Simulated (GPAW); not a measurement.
Runs of GPAW 26.7.0 on Sn. It takes space group Im-3m (No. 229, cubic). The conventional cell has a = 3.789 Å, b = 3.789 Å, c = 3.789 Å, α = 90.00°, β = 90.00°, γ = 90.00°. Around Sn (site symmetry m-3m) lie 8 Sn at 3.28 Å. This isn't the form of Sn at room conditions, which is tetragonal (white tin).

| task | level | potentials or basis | cell | k mesh | cutoff (eV) | maxiter | optimizer | fmax | max steps | convergence | mesh quality | gap on the mesh (eV) | pressure (GPa) | relaxed volume (Å³/atom) |
| --- | --- | --- | --- | --- | --- | --- | --- | --- | --- | --- | --- | --- | --- | --- |
| relaxation of cell and atoms | LDA | the program's PAW data sets (release 1.2.1) made for this functional, pw | relaxed | 7 × 7 × 7 | 600 | 150 | BFGS | 0.02 eV/Å | 60 | density=1e-05 forces=0.0001 | not flagged | none | 0.0 | 25.56 |
| single point | PBEsol | PAW data sets generated in the run's folder for this functional, pw | as given | 8 × 8 × 8 | 500 | 120 | - | - | - | default | not flagged | none | -2.5 | - |
| relaxation of cell and atoms | BLYP | PAW data sets generated in the run's folder for this functional, pw | relaxed | 10 × 10 × 10 | 600 | 150 | BFGS | 0.02 eV/Å | 60 | density=1e-05 forces=0.0001 | not flagged | none | 0.0 | 30.64 |
| relaxation of cell and atoms | LDA | the program's PAW data sets (release 1.2.1) made for this functional, pw | relaxed | 10 × 10 × 10 | 600 | 150 | BFGS | 0.02 eV/Å | 60 | density=1e-05 forces=0.0001 | not flagged | none | 0.0 | 25.21 |
| G0W0 quasiparticle levels | PBEsol | PAW data sets generated in the run's folder for this functional, pw | as given | 5 × 5 × 5 | 500 | 150 | - | - | - | - | coarse | none | - | - |
| relaxation of cell and atoms | RPBE | the program's PAW data sets (release 1.2.1) made for this functional, pw | relaxed | 10 × 10 × 10 | 600 | 150 | BFGS | 0.02 eV/Å | 60 | density=1e-05 forces=0.0001 | not flagged | none | 0.1 | 28.27 |
| relaxation of cell and atoms | revPBE | the program's PAW data sets (release 1.2.1) made for this functional, pw | relaxed | 10 × 10 × 10 | 600 | 150 | BFGS | 0.02 eV/Å | 60 | density=1e-05 forces=0.0001 | not flagged | none | 0.0 | (b) |
| band structure | LDA | the program's PAW data sets (release 1.2.1) made for this functional, pw | as given | 7 × 7 × 7 | 600 | 150 | - | - | - | - | not flagged | - | (a) | - |

Alike in all rows: no spin polarisation; smearing fermi-dirac 0.05 eV.

Q: Estimate the missing entries.

A: (a) -3.4; (b) 28.04.

Caveats: some runs use coarse meshes; the real-space grid changes only in steps as the cell moves (some runs); the cutoff is short for stress and forces, so pressures can be off by a GPa or more (some runs); G0W0 is unreliable with partly filled bands (some runs); the long-wavelength limit can be off by a per cent or two (some runs); spin-orbit coupling is left out, which moves the levels of the heavy elements (some runs).

A k mesh can miss the band edges, and the runs leave out spin-orbit coupling on Sn.

A gap of «none» marks a metal or a gap under the smearing width.

Runs at the PBE level aren't shown here.

Cost: 8 timed runs behind this needed 6.7 s to 5.1 min of wall time each (median 22 s), on one thread of Arm Neoverse V2 or Intel Xeon 6975P-C (Granite Rapids). For example: PBEsol single point, 6.7 s; LDA band structure, 13 s; LDA cell relaxation (2 runs), 13 to 27 s each; revPBE cell relaxation, 22 s; RPBE cell relaxation, 22 s; BLYP cell relaxation, 30 s. This isn't a like-for-like benchmark. The hosts were shared with other jobs, which can slow a run.
